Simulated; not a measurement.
YSb:

```
CELL_PARAMETERS angstrom
0.00000 3.09500 3.09500
3.09500 0.00000 3.09500
3.09500 3.09500 0.00000
ATOMIC_POSITIONS crystal
Sb 0.00000 0.00000 0.00000
Y 0.50000 0.50000 0.50000
```

Base run:

```yaml
Program: an electronic-structure code
Functional: PBEsol
Potentials_or_basis: all-electron LAPW, scalar-relativistic
Cutoff: 182 eV (chosen from the basis error)
Basis_error_allowed: 0.001 eV/atom
k_mesh: 8 × 8 × 8
Occupations: fermi-dirac, width 0.05 eV
Spin: no spin polarisation
Hubbard_terms: Y d U = 2 eV
```

Its results: band gap on the k mesh none (metal or under the smearing width); pressure 0.5 GPa.

Problem. The run is repeated on the same cell with these changes: hubbard terms from Y d U = 2 eV to Y d U = 6 eV. What comes out?

Solution. Band gap on the k mesh 0.74 eV, indirect (least direct gap 1.60 eV); pressure 6.4 GPa.

Caveats: U is the effective U less J, on atomic orbitals that reach past the spheres; the U is typed as a test and isn't derived for this compound; U without spin polarisation on a metal has little footing (some runs); spin-orbit coupling is left out, which moves the levels of the heavy elements (some runs).

A k mesh can miss the band edges.

Time and hardware: of two timed runs behind this (inputs of 2 atoms), the shorter took 5 s of wall time and the longer 5.2 s, on one thread of Intel Xeon 6975P-C (Granite Rapids). Launch command: `dft run input.yaml --threads 1 --pin off --max-ram 3072MiB --backend cpu --events-out ev --progress --plain --runs-dir out`. The hosts were shared, and the program was a development build.
